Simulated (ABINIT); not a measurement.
Crystal: Mg2Ge.

```
Ge Mg
1.0
     0.00000    3.18900    3.18900
     3.18900    0.00000    3.18900
     3.18900    3.18900    0.00000
Ge Mg
1 2
Direct
  0.00000 0.00000 0.00000
  0.75000 0.75000 0.75000
  0.25000 0.25000 0.25000
```

Base run:

- Program: ABINIT 10.8.3 (patched build)
- Functional: r2SCAN
- Potentials or basis: JTH PAW PBE v2.0
- Cutoff: 707 eV
- k mesh: 7 × 7 × 7
- Occupations: fermi-dirac, width 0.05 eV
- Spin: no spin polarisation

Its results: band gap on the k mesh 0.59 eV, indirect (least direct gap 1.63 eV).

Question: The run is repeated on the same cell with these changes: functional from r2SCAN to TB-mBJ; potentials or basis from JTH PAW PBE v2.0 to JTH PAW LDA v2.0. What comes out?

Answer: Band gap on the k mesh 0.69 eV, indirect (least direct gap 1.68 eV).

Caveats: the mesh misses the band edges, which the band path finds closer together; the constant c of TB-mBJ comes from the pseudo density here, which moves gaps by up to 0.3 eV between sets of potentials (some runs).

Wall times with 3 atoms in the input: r2SCAN band structure, 8.1 min on one thread of Arm Neoverse V2; TB-mBJ band structure, 28 min on one thread of AMD EPYC 7R43 (Zen 3). Launch command: `abinit run.abi > log 2>&1`. The times give a sense of scale, and aren't a controlled comparison. The hosts were shared with other jobs.
